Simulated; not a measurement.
Crystal: LuSb.

```
Lu Sb
1.0
     0.00000    3.03933    3.03933
     3.03933    0.00000    3.03933
     3.03933    3.03933    0.00000
Lu Sb
1 1
Cartesian
  0.0000 0.0000 0.0000
  3.0393 3.0393 3.0393
```

The cell is a database's computed one.

Base run:

- Program: an electronic-structure code
- Functional: r2SCAN
- Potentials or basis: built-in PAW
- Cutoff: 500 eV (not typed: the program's choice for these potentials)
- k mesh: 8 × 8 × 8
- Occupations: fermi-dirac, width 0.05 eV
- Spin: no spin polarisation

Its results: band gap on the k mesh none (metal or under the smearing width); pressure -0.1 GPa.

Task: The run is repeated on the same cell with these changes: functional from r2SCAN to PBEsol; cutoff from 500 eV (not typed: the program's choice for these potentials) to 420 eV (not typed: the program's choice for these potentials); spin from no spin polarisation to spin-orbit coupling, no magnetisation; potential files from those of the base run to others of the same set. What comes out?

Result: Band gap on the k mesh none (metal or under the smearing width); pressure -2.8 GPa.

Several settings changed at once, so the effect can't be laid on one alone.

Caveats: the PAW data sets come from PBE, with cores solved anew for the run's functional, which leaves a small shift of forces and pressure; spin-orbit coupling is left out, which moves the levels of the heavy elements (some runs).

Wall time of the runs with 2 atoms in the input: r2SCAN band structure, 9.1 s; PBEsol band structure with spin-orbit coupling, 67 s. They ran on 2 threads of Arm Neoverse V1. Launch command: `dft run input.yaml --threads 2 --pin off --max-ram 5632MiB --backend cpu --events-out ev --progress --plain --runs-dir out`. Each time covers all that its run computed. The hosts were shared, and the program was a development build.
